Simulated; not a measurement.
Input and command of a plane-wave DFT calculation:

```yaml
crystal:
  lattice:
    - [1.942860337, 1.1217109385, 6.3496146276]
    - [-1.942860337, 1.1217109385, 6.3496146276]
    - [0.0, -2.2434218771, 6.3496146275]
  atoms:
    - { symbol: Ga, position: [0.9975633619, 0.9975633619, 0.9975633619] }
    - { symbol: Ga, position: [0.5025237488, 0.5025237488, 0.5025237488] }
    - { symbol: P, position: [0.6251131549, 0.6251131549, 0.6251131549] }
    - { symbol: As, position: [0.1247997245, 0.1247997245, 0.1247997245] }
basis:
  ecutwfc: 420
kpoints:
  mp_grid: { grid: [12, 12, 12] }
hamiltonian:
  xc: lda
scf:
  occupations: { method: fixed }
output:
  forces: true
  stress: true
  eigenvalues: true
relax:
  adjacent_minimum: "off"
  f_tol: 0.001
  max_steps: 60
  cell: { stress_tol: 0.01 }
```

```bash
dft run input.yaml --threads 2 --pin off --max-ram 6144MiB --backend cpu --events-out ev --progress --plain --runs-dir out
```

Processor: Arm Neoverse V1, 2 threads, on a host shared with other jobs.

Q: How long does it run, and how much memory does it take?

A: About 52 s on 2 threads of Arm Neoverse V1 (shared host), peak memory 0.61 GiB. It solves 28 bands at 189 k points (the mesh reduced by the symmetry that the task leaves, which can be less than the crystal's) with about 1665 plane waves (on the last cell), in 14 SCF iterations over 2 ionic steps.
